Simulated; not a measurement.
A run of the program:

input.yaml

```yaml
crystal:
  lattice:
    - [1.3924249017, 0.8039168918, 4.4996969227]
    - [-1.3924249017, 0.8039168918, 4.4996969227]
    - [0.0, -1.6078337837, 4.4996969227]
  atoms:
    - { symbol: Pt, position: [0.5, 0.5, 0.5] }
    - { symbol: Ir, position: [0.0, 0.0, 0.0] }
hamiltonian:
  xc: pbesol
  pseudopotentials: { kind: paw }
kpoints:
  mp_grid: { grid: [11, 11, 11] }
  band_path:
    path:
      - [[0.0, 0.0, 0.0], [0.5, 0.0, 0.0], [0.5, 0.1879463188, -0.1879463188]]
      - [[0.8120536812, 0.5, 0.1879463188], [0.5, 0.5, 0.5], [0.0, 0.0, 0.0], [0.3439731594, 0.0, -0.3439731594]]
      - [[0.6560268406, 0.3439731594, 0.0], [0.5, 0.5, 0.0], [0.6560268406, 0.6560268406, 0.1879463188], [0.5, 0.5, 0.5]]
      - [[0.5, 0.0, 0.0], [0.8120536812, 0.3439731594, 0.3439731594]]
    npoints: 14
scf:
  occupations: { method: fermi_dirac, width: 0.05 }
  n_extra_bands: 6
output:
  forces: true
  stress: true
  eigenvalues: true
  fatbands: true
```

Potentials or basis: built-in PAW.

Launch:

```bash
$ dft run input.yaml --threads 2 --pin off --max-ram 5632MiB --backend cpu --events-out ev --progress --plain --runs-dir out
```

Hardware: 2 threads of Intel(R) Xeon(R) Processor @ 2.50GHz (Skylake/Cascade Lake), on a shared host.

Problem. How long does it take, and how much memory?

Solution. Run time: 8.8 s on 2 threads of Intel(R) Xeon(R) Processor @ 2.50GHz (Skylake/Cascade Lake), with other jobs on the host, peak memory 0.4 GiB. Counts: scf iterations 6, plane waves 603, k points 146, bands 24.
